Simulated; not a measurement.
Ti3Nb:

```
Nb Ti
1.0
    -1.97757    1.97757    4.49151
     1.97757   -1.97757    4.49151
     1.97757    1.97757   -4.49151
Nb Ti
1 3
Direct
  0.00000 0.00000 0.00000
  0.50000 0.50000 0.00000
  0.25000 0.75000 0.50000
  0.75000 0.25000 0.50000
```

The cell comes from a database or a generator and needn't be the stable form of this composition.

```yaml
Program: an electronic-structure code
Task: relaxation of cell and atoms
Functional: BLYP
Potentials_or_basis: built-in PAW
Cutoff: "420 eV (not typed: the program's choice for these potentials)"
k_mesh: 9 × 9 × 9
Occupations: fermi-dirac, width 0.05 eV
Spin: no spin polarisation
```

At the start: volume 17.57 Å³/atom.

Q: How do energy, volume and symmetry change on relaxing?

A: It ends after 6 steps and the volume is 18.02 Å³/atom (+2.6 %); space group I4/mmm (No. 139, to 0.05 Å).

Step by step:
```
step  energy change (eV)  largest force (eV/Å)  volume (Å³)
   1              0.0000                0.0000        70.26
   2             -0.0165                0.0000        72.14
   3             -0.0167                0.0000        72.06
   4             -0.0168                0.0000        72.03
   5             -0.0169                0.0000        72.09
   6             -0.0172                0.0000        72.09
```

Final structure:
```
Nb Ti
1.0
    -1.99662    1.99662    4.52064
     1.99662   -1.99662    4.52064
     1.99662    1.99662   -4.52064
Nb Ti
1 3
Direct
  0.00000 0.00000 0.00000
  0.50000 0.50000 0.00000
  0.25000 0.75000 0.50000
  0.75000 0.25000 0.50000
```

Caveat: the plane-wave basis is chosen anew once the cell has moved, so the energies of steps on either side of that aren't comparable; the PAW data sets come from PBE, with cores solved anew for the run's functional, which leaves a small shift of forces and pressure.

The BLYP cell relaxation behind this (4 atoms in its input) needed 36 s of wall time on 2 threads of Intel Xeon Platinum 8259CL (Skylake/Cascade Lake), with a peak memory of 0.54 GiB. The command was `dft run input.yaml --threads 2 --pin off --max-ram 5632MiB --backend cpu --events-out ev --progress --plain --runs-dir out`. The host was shared with other jobs. The program was a development build.
